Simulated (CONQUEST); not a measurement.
MgPd, 2 atoms in the cell. Symmetry: Pm-3m, No. 221, cubic system. The conventional cell has a = 3.160 Å, b = 3.160 Å, c = 3.160 Å, α = 90.00°, β = 90.00°, γ = 90.00°. Pd (site symmetry m-3m) is surrounded by 8 Mg at 2.74 Å. Mg (site symmetry m-3m) has 8 Pd at 2.74 Å as nearest neighbours. 

```yaml
Program: CONQUEST 1.3
Task: single point
Functional: PBE
Potentials_or_basis: PseudoDojo NC PBE, DZP, grid cutoff 120 Ha
k_mesh: 8 × 8 × 8
Occupations: fermi-dirac, width 0.05 eV
Spin: no spin polarisation
Solver: diagonalisation
SCF_tolerance: 1e-06
```

Potentials or basis: PseudoDojo NC PBE, DZP, grid cutoff 120 Ha.

Command:

```bash
$ Conquest
```

Hardware: 1 thread of AMD EPYC 9R45 96-Core Processor (Zen 5), with other jobs on the host.

Question: How long does it take, and how much memory?

Answer: Wall time 43 s on 1 thread of AMD EPYC 9R45 96-Core Processor (Zen 5) (shared host), peak memory 0.45 GiB. Counts: scf iterations 7, k points 260, basis 28.
